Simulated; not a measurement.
# AgRh (P1): convergence with wavefunction cutoff

Aim: find how far wavefunction cutoff must go before the results for AgRh settle, at r2SCAN. This setting moves, with any that are tied to it; all else stays.

Program: an electronic-structure code. These are calculated values, not measurements. Logs are shortened: lines on timing, memory, paths and dates and some standing lists are left out, and cuts for length are marked.

### Step 1. The cell of the first run

The typed cell holds 2 atoms: a = 2.778 Å, b = 2.778 Å, c = 4.809 Å, α = 90.00°, β = 90.00°, γ = 120.00°.

The cell comes from a database or a generator and needn't be the stable form of this composition.

The cell isn't the ideal one: atoms moved at random, drawn with an rms of 0.05 Å.

### Step 2. With wavefunction cutoff 200 eV

input.yaml

```yaml
crystal:
  lattice:
    - [2.7775881998, 0.0, 0.0]
    - [-1.3887940999, 2.4054619423, 0.0]
    - [0.0, 0.0, 4.808602]
  atoms:
    - { symbol: Ag, position: [-0.027288, -0.004797, 0.503449] }
    - { symbol: Rh, position: [0.671329, 0.314522, -0.008859] }
hamiltonian:
  xc: r2scan
  pseudopotentials: { kind: paw }
kpoints:
  mp_grid: { grid: [8, 8, 4] }
scf:
  occupations: { method: fermi_dirac, width: 0.05 }
output:
  forces: true
  stress: true
  eigenvalues: true
basis:
  ecutwfc: "200 eV"
```

Potentials or basis: built-in PAW.

The run is started by

```console
$ dft run input.yaml --threads 2 --pin off --max-ram 5632MiB --backend cpu --events-out ev --progress --plain --runs-dir out
```

What it wrote:

```text
Warning: basis.ecutwfc = 200 eV is below the records' recommended 500 eV, and the density's cutoff is lower with it unless basis.ecutrho_ratio is high enough to keep the records' density cutoff: compare with a run at a higher cutoff
Warning: RAYON_NUM_THREADS=2 ignored (pool sized by the plan → 2); use --threads N
Engine: dft, aarch64-unknown-linux-gnu
Pseudopotentials: kind: paw
Pseudopotential: Ag, paw, valence charge 19, recommended cutoff 500 eV (meta_gga), Ag.paw
Pseudopotential: Rh, paw, valence charge 17, recommended cutoff 500 eV (meta_gga), Rh.paw
Functional definition: r2SCAN
  parameter k0 = 0.174
  parameter k1 = 0.065
  parameter a1 = 4.9479
  exchange = r2scan_x(k0 = k0, k1 = k1, a1 = a1)
  correlation = r2scan_c
Crystal: 2 atoms, lattice volume = 32.128 Å³
Basis set: ecut = 200 eV, 209 PW (Γ), exchange–correlation on 60×60×96 points (64 copies of the dense FFT grid, shifted against one another)
Bands: 22, of which v1, the nominal top of the filled ones, is band 18 counted from 1 (17 counted from 0)
Symmetry: 1 space group operations
Space group: P1 (ITA 1), of the structure as read, at distance tolerance 3.2e-5 Å
k-points: 132 of 256 (time reversal used)
Non-local potential: Ag, projectors of the file, l = 0: 3, l = 1: 2, l = 2: 2, l = 3: 1
Non-local potential: Rh, projectors of the file, l = 0: 3, l = 1: 2, l = 2: 2, l = 3: 1
PAW form: soft (Blöchl's): semilocal exchange-correlation on the pseudo side does not see the compensation charge
PAW frozen core: Ag, regenerated for the run's functional (the file was generated under x = pbe(κ = 0.804, μ = 0.2195149727645171), c = pbe(β = 0.06672455060314922))
PAW frozen core: Rh, regenerated for the run's functional (the file was generated under x = pbe(κ = 0.804, μ = 0.2195149727645171), c = pbe(β = 0.06672455060314922))
PAW one-centre angular grid: Ag, 590 points (default); XC on 160 Gauss nodes
PAW one-centre angular grid: Rh, 590 points (default); XC on 160 Gauss nodes
Initial density: superposition of atomic densities (neutral atoms: chi_scale 0, normalization atom), corrected by the library's trained network
Initial wavefunctions: pseudopotential atomic-orbital guess
Functional: x = r2scan, c = r2scan; τ floored in thin density (d = 2e-4 eV/Å³)
SCF iter   1: F=—  HF=-13998.780496 eV  |F-HF|=—  |Δ(HF+E_count)|=         —  Δρ=1.72e-1  dr2=4.69e0  dr2_τ=1.15e0  ethr=1.77e-3  ⟨swp⟩=4.0  Hψ=10415  notcnv=0
preconditioner: auto → Kerker (q_TF=auto, 2.781 Å⁻¹)  [metal: Δε(μ)=0.014 eV  Ē_g=9.499 eV  σ=0.050 eV  W_gap=0.07  n_scr=10 (ndim 8)  ℏωp=29.3 eV  f_vac=0.000  D(μ)=2.23/eV (n_scr^D=22)]
SCF iter   2: F=—  HF=-13997.227781 eV  |F-HF|=—  |Δ(HF+E_count)|=    1.55e0  Δρ=6.90e-2  dr2=4.88e-1  dr2_τ=6.11e-2  ethr=1.77e-3  ⟨swp⟩=2.0  Hψ=6864  notcnv=0
SCF iter   3: F=—  HF=-13997.159525 eV  |F-HF|=—  |Δ(HF+E_count)|=   6.83e-2  Δρ=2.29e-2  dr2=8.62e-2  dr2_τ=1.49e-2  ethr=1.36e-3  ⟨swp⟩=2.0  Hψ=4936  notcnv=0
SCF iter   4: F=—  HF=-13997.172119 eV  |F-HF|=—  |Δ(HF+E_count)|=   1.26e-2  Δρ=3.99e-3  dr2=6.19e-3  dr2_τ=1.85e-4  ethr=2.39e-4  ⟨swp⟩=2.0  Hψ=3977  notcnv=0
SCF iter   5: F=—  HF=-13997.171986 eV  |F-HF|=—  |Δ(HF+E_count)|=   1.32e-4  Δρ=1.39e-3  dr2=4.85e-4  dr2_τ=6.80e-5  ethr=1.72e-5  ⟨swp⟩=2.0  Hψ=4283  notcnv=0
SCF iter   6: F=—  HF=-13997.172045 eV  |F-HF|=—  |Δ(HF+E_count)|=   5.83e-5  Δρ=4.30e-4  dr2=8.19e-5  dr2_τ=3.74e-6  ethr=1.35e-6  ⟨swp⟩=2.1  Hψ=3808  notcnv=0
SCF iter   7: F=—  HF=-13997.172061 eV  |F-HF|=—  |Δ(HF+E_count)|=   1.60e-5  Δρ=2.68e-4  dr2=4.04e-5  dr2_τ=1.30e-6  ethr=2.27e-7  ⟨swp⟩=2.3  Hψ=4671  notcnv=0
SCF iter   8: F=—  HF=-13997.172055 eV  |F-HF|=—  |Δ(HF+E_count)|=   5.35e-6  Δρ=9.24e-5  dr2=2.31e-6  dr2_τ=1.09e-7  ethr=1.12e-7  ⟨swp⟩=2.4  Hψ=3831  notcnv=0
SCF iter   9: F=—  HF=-13997.172055 eV  |F-HF|=—  |Δ(HF+E_count)|=   4.12e-7  Δρ=1.67e-5  dr2=1.34e-7  dr2_τ=7.49e-9  ethr=6.43e-9  ⟨swp⟩=2.5  Hψ=5067  notcnv=0
SCF iter  10: F=-13997.172055 eV  HF=-13997.172055 eV  |F-HF|=3.11e-9  |Δ(HF+E_count)|=   1.51e-8  Δρ=4.40e-6  dr2=4.36e-9  dr2_τ=3.17e-10  ethr=2.78e-10  ⟨swp⟩=3.1  Hψ=7401  notcnv=0
SCF 1 converged in 10 iterations: F = -13997.172055 eV  dr2 = 4.36e-9
SCF converged after 10 iterations
Free energy (F): -13997.172055 eV
Harris-Foulkes:  -13997.172055 eV  (|F-HF|=3.11e-9)
Internal energy: -13997.151599 eV  (E = F + TS)
E sigma→0 (E₀):  -13997.161827 eV
Entropy (-TS):   -0.020456 eV (-10.228 meV/atom)
Fermi energy:    17.989379 eV
--- Per-component energies (eV) ---
  E_band       = -424.662552
  E_kinetic    = 1162.382219
  E_local      = -3832.900854  (includes V_loc(G=0)·N_el)
  E_nonlocal   = 370.665417
  E_hartree    = 1554.345773
  E_xc         = -405.408619
  E_vxc        = -591.780690  (∫ρ·V_xc dr)
  E_paw        = -7505.523878  (= ΣΔE_a)
  E_vpaw       = -682.546259  (= ΣTr[D̂ρ^β])
  E_aug_tail   = 0.005270  (compensation charges beyond the density's cutoff)
  E_vtau       = 40.819454  (kinetic-family band-sum trace: ∫τ·v_τ [+ j·A + Jᵃ·Aᵃ] dr)
  E_ewald      = -5339.837657
  E_core_change = -0.879270  (= ΣΔE_core)
  E_smearing   = -0.020456  (= −TS)
  E_closure    = -0.000000  (closes the sum)
  Σ components = -13997.172055   (vs F -13997.172055, Δ=0.00e0)
--- Forces (eV/Å), atoms counted from 1 ---
  atom   1  Ag    -0.05851354     0.01073521     0.14301092
  atom   2  Rh     0.05850889    -0.01073462    -0.14301065
  max |Σ_I F_I| component: 4.65e-6 eV/Å
--- Stress (GPa, compression-positive) ---
       -4.827234       0.699343       0.397756
        0.699343      -3.929985      -0.030554
        0.397752      -0.030552      -1.231406
  P = ⅓ Tr σ = -3.3295 GPa (-33.295 kbar)
--- Band table (eV; the first three rows and the last of 132) ---
  k-point 0: bands = ["-78.8589", "-64.2822", "-40.9040", "-40.7659", "-40.7569", "-30.6020", "-30.4395", "-30.4295", "10.8053", "11.5272", "12.9190", "12.9335", "14.0465", "14.1231", "14.1850", "16.2039", "16.2253", "18.3201", "18.3838", "18.7983", "23.4301", "35.4319"]
  k-point 1: bands = ["-78.8551", "-64.2787", "-40.8458", "-40.7856", "-40.7754", "-30.5225", "-30.4668", "-30.4565", "11.1413", "11.9558", "12.8547", "12.8716", "13.9431", "13.9883", "14.4442", "16.2628", "16.2686", "16.8421", "18.0719", "18.1088", "26.3824", "34.2596"]
  k-point 2: bands = ["-78.8912", "-64.3154", "-40.8991", "-40.8933", "-40.8251", "-30.6244", "-30.6170", "-30.4944", "11.2212", "12.5620", "12.5671", "12.7294", "13.8111", "14.0392", "14.0482", "15.5473", "15.9633", "15.9735", "17.9975", "18.0362", "30.1092", "31.2799"]
  k-point 131: bands = ["-78.8067", "-64.2027", "-40.9783", "-40.7391", "-40.7149", "-30.8762", "-30.4159", "-30.3548", "11.5399", "11.7513", "12.9676", "13.9442", "14.3481", "15.0175", "16.2887", "17.5635", "18.1165", "19.2633", "20.1264", "21.0316", "24.9684", "26.4394"]
```

Run time: 2.8 s. Hardware: 2 threads of Arm Neoverse V2, shared host; peak memory 0.32 GiB.

Results:

- Free energy: -13997.1721 eV
- Pressure: -3.3 GPa
- Largest force: 0.155 eV/Å
- Band gap on the k mesh: none (metal or under the smearing width)

### Step 3. With wavefunction cutoff 250 eV

input.yaml, as its differences from that of step 2:

```diff
@@ -20,2 +20,2 @@
 basis:
-  ecutwfc: "200 eV"
+  ecutwfc: "250 eV"
```

Potentials or basis: built-in PAW.

The run is started by

```console
$ dft run input.yaml --threads 2 --pin off --max-ram 5632MiB --backend cpu --events-out ev --progress --plain --runs-dir out
```

Run time: 3.6 s. Hardware: 2 threads of Arm Neoverse V2, shared host; peak memory 0.34 GiB.

What came out:

```yaml
Free_energy: -14015.7919 eV
Pressure: -3.2 GPa
Largest_force: 0.593 eV/Å
Band_gap_on_the_k_mesh: none (metal or under the smearing width)
```

### Step 4. With wavefunction cutoff 300 eV

input.yaml, as its differences from that of step 3:

```diff
@@ -20,2 +20,2 @@
 basis:
-  ecutwfc: "250 eV"
+  ecutwfc: "300 eV"
```

The run is started by

```console
$ dft run input.yaml --threads 2 --pin off --max-ram 5632MiB --backend cpu --events-out ev --progress --plain --runs-dir out
```

Run time: 4 s. Hardware: 2 threads of Arm Neoverse V2, shared host; peak memory 0.37 GiB.

Results:

| Quantity | Value |
| --- | --- |
| Free energy | -14018.3408 eV |
| Pressure | -6.5 GPa |
| Largest force | 0.404 eV/Å |
| Band gap on the k mesh | none (metal or under the smearing width) |

### Step 5. With wavefunction cutoff 350 eV

input.yaml, as its differences from that of step 4:

```diff
@@ -20,2 +20,2 @@
 basis:
-  ecutwfc: "300 eV"
+  ecutwfc: "350 eV"
```

The run is started by

```console
$ dft run input.yaml --threads 2 --pin off --max-ram 5632MiB --backend cpu --events-out ev --progress --plain --runs-dir out
```

It took 4.8 s on 2 threads of Arm Neoverse V2, shared host; peak memory 0.39 GiB.

Results:

```
Free energy            : -14018.5996 eV
Pressure               : -6.1 GPa
Largest force          : 0.403 eV/Å
Band gap on the k mesh : none (metal or under the smearing width)
```

### Step 6. With wavefunction cutoff 400 eV

input.yaml, as its differences from that of step 5:

```diff
@@ -20,2 +20,2 @@
 basis:
-  ecutwfc: "350 eV"
+  ecutwfc: "400 eV"
```

Potentials or basis: built-in PAW.

The run is started by

```console
$ dft run input.yaml --threads 2 --pin off --max-ram 5632MiB --backend cpu --events-out ev --progress --plain --runs-dir out
```

Run time: 5.5 s. Hardware: 2 threads of Arm Neoverse V2, shared host; peak memory 0.42 GiB.

Results (log left out):

| Quantity | Value |
| --- | --- |
| Free energy | -14018.6198 eV |
| Pressure | -6.0 GPa |
| Largest force | 0.406 eV/Å |
| Band gap on the k mesh | none (metal or under the smearing width) |

### Step 7. With wavefunction cutoff 450 eV

input.yaml, as its differences from that of step 6:

```diff
@@ -20,2 +20,2 @@
 basis:
-  ecutwfc: "400 eV"
+  ecutwfc: "450 eV"
```

The run is started by

```console
$ dft run input.yaml --threads 2 --pin off --max-ram 5632MiB --backend cpu --events-out ev --progress --plain --runs-dir out
```

Run time: 7.2 s. Hardware: 2 threads of Arm Neoverse V2, shared host; peak memory 0.44 GiB.

It converged, with:

- Free energy: -14018.6250 eV
- Pressure: -6.0 GPa
- Largest force: 0.406 eV/Å
- Band gap on the k mesh: none (metal or under the smearing width)

### Step 8. With wavefunction cutoff 500 eV

input.yaml, as its differences from that of step 7:

```diff
@@ -20,2 +20,2 @@
 basis:
-  ecutwfc: "450 eV"
+  ecutwfc: "500 eV"
```

The run is started by

```console
$ dft run input.yaml --threads 2 --pin off --max-ram 5632MiB --backend cpu --events-out ev --progress --plain --runs-dir out
```

It took 8.1 s on 2 threads of Arm Neoverse V2, shared host; peak memory 0.48 GiB.

The run converged. Its results:

```
Free energy            : -14018.6285 eV
Pressure               : -6.0 GPa
Largest force          : 0.407 eV/Å
Band gap on the k mesh : none (metal or under the smearing width)
```

### Step 9. With wavefunction cutoff 600 eV

input.yaml, as its differences from that of step 8:

```diff
@@ -20,2 +20,2 @@
 basis:
-  ecutwfc: "500 eV"
+  ecutwfc: "600 eV"
```

Potentials or basis: built-in PAW.

The run is started by

```console
$ dft run input.yaml --threads 2 --pin off --max-ram 5632MiB --backend cpu --events-out ev --progress --plain --runs-dir out
```

It took 9.3 s on 2 threads of Arm Neoverse V2, shared host; peak memory 0.52 GiB.

It converged, with:

| Quantity | Value |
| --- | --- |
| Free energy | -14018.6305 eV |
| Pressure | -6.0 GPa |
| Largest force | 0.407 eV/Å |
| Band gap on the k mesh | none (metal or under the smearing width) |

### Step 10. With wavefunction cutoff 800 eV

input.yaml, as its differences from that of step 9:

```diff
@@ -20,2 +20,2 @@
 basis:
-  ecutwfc: "600 eV"
+  ecutwfc: "800 eV"
```

The run is started by

```console
$ dft run input.yaml --threads 2 --pin off --max-ram 5632MiB --backend cpu --events-out ev --progress --plain --runs-dir out
```

It took 16 s on 2 threads of Arm Neoverse V2, shared host; peak memory 0.6 GiB.

Results (log left out):

* Free energy: -14018.6316 eV
* Pressure: -6.0 GPa
* Largest force: 0.407 eV/Å
* Band gap on the k mesh: none (metal or under the smearing width)

### Step 11. Result

| wavefunction cutoff | energy less the tightest run, at zero smearing (meV/atom) | pressure (GPa) | largest force (eV/Å) | SCF cycles | CPU time (s) | peak memory (GiB) |
| --- | --- | --- | --- | --- | --- | --- |
| 200 eV | 10727.66 | -3.33 | 0.155 | 10 | 5.3 | 0.32 |
| 250 eV | 1419.90 | -3.22 | 0.593 | 8 | 7.1 | 0.34 |
| 300 eV | 145.45 | -6.54 | 0.404 | 8 | 7.8 | 0.37 |
| 350 eV | 16.01 | -6.09 | 0.403 | 8 | 9.4 | 0.39 |
| 400 eV | 5.88 | -6.04 | 0.406 | 8 | 11 | 0.42 |
| 450 eV | 3.29 | -6.04 | 0.406 | 8 | 14 | 0.44 |
| 500 eV | 1.54 | -6.04 | 0.407 | 8 | 16 | 0.48 |
| 600 eV | 0.53 | -6.04 | 0.407 | 8 | 18 | 0.52 |
| 800 eV | 0.00 | -6.05 | 0.407 | 8 | 31 | 0.6 |

Against the tightest run, the energy stays within 1 meV/atom from 600 eV on; the pressure stays within 0.1 GPa from 350 eV on; the largest force stays within 0.005 eV/Å from 300 eV on. The tightest run that finished is the yardstick and may itself not be fully converged.

Caveats: the PAW data sets come from PBE, with cores solved anew for the run's functional, which leaves a small shift of forces and pressure.
